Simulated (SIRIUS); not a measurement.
## TePd: equation of state with PBEsol

TePd:

```xyz
4
Lattice="4.1521 0.0000 0.0000 -2.0760 3.5958 0.0000 0.0000 0.0000 5.6719" Properties=species:S:1:pos:R:3 pbc="T T T"
Te    2.0761    1.1986    4.2539
Te    0.0000    2.3972    1.4180
Pd    0.0000    0.0000    2.8359
Pd    0.0000    0.0000    0.0000
```

```
Program                                     : SIRIUS 7.12.0
Task                                        : equation of state
Functional                                  : PBEsol
Potentials or basis                         : PseudoDojo 0.4.1 PBEsol standard (scalar relativistic)
Cutoff                                      : 1127 eV
Density cutoff                              : 4507 eV
k mesh                                      : 7 × 7 × 5
Occupations                                 : fermi-dirac, width 0.05 eV
Spin                                        : no spin polarisation
Libxc names                                 : ["XC_GGA_X_PBE_SOL", "XC_GGA_C_PBE_SOL"]
Radial cutoff for the potentials' integrals : 6.5 bohr
```

| Quantity | Value |
| --- | --- |
| Equilibrium volume | 21.12 Å³/atom |
| Bulk modulus at fixed shape and positions | 116 GPa |
| Pressure derivative of the bulk modulus | 5.1 |

Energy against volume, from the lowest point:
```csv
volume (Å³/atom),energy (meV/atom)
19.900,28.61
20.324,11.61
20.747,2.37
21.171,0.00
21.594,3.70
22.018,12.77
22.441,26.58
```

All runs of the series together: 7.4 min on 4 threads of AMD EPYC 7R43 64-Core Processor (Zen 3), with other jobs on the host.

Caveat: this set's palladium file may shift the pressure by some GPa; the cell was scaled at fixed shape and fractional positions, which overstates the stiffness of a crystal with free parameters, most of all of layers and chains. The run has no spin-orbit coupling, so splittings on Te are missing.
